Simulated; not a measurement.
TiRu (Pm-3m): the size of the finite step

```
Ti Ru
1.0
     3.04590    0.00000    0.00000
     0.00000    3.04590    0.00000
     0.00000    0.00000    3.04590
Ti Ru
1 1
Direct
  0.50000 0.50000 0.50000
  0.00000 0.00000 0.00000
```

Computed, not measured; unless marked otherwise by PBEsol, PAW on the program's default frozen-core files (fitted under PBE), scalar-relativistic. k mesh 16×16×16, strains of ±0.003, Fermi-Dirac smearing of 0.050 eV, cutoff 420 eV. The cell was relaxed by PAW under this functional.

Elastic constants come from stresses at strains of ±0.003 (two-point stencil): C11 = 438.1, C12 = 130.9, C44 = 90.3 GPa. What does an amplitude of 0.0002 give?

C11 = 437.8, C12 = 130.9, C44 = 90.1 GPa. Nothing moves by 1 %. Steps under 0.001 aren't safe in general, since the basis can change from cell to cell and the noise grows as 1/δ.

Keep in mind: frozen-core PAW files fitted under PBE, their cores solved anew for the functional of the run; responses of metals move with mesh and smearing.

Cost: two timed runs behind this (PBEsol elastic-constant; inputs of 2 atoms) took 68 s of wall time each, on one thread of Arm Neoverse V1. The hosts were shared with other jobs. The program was a development build.
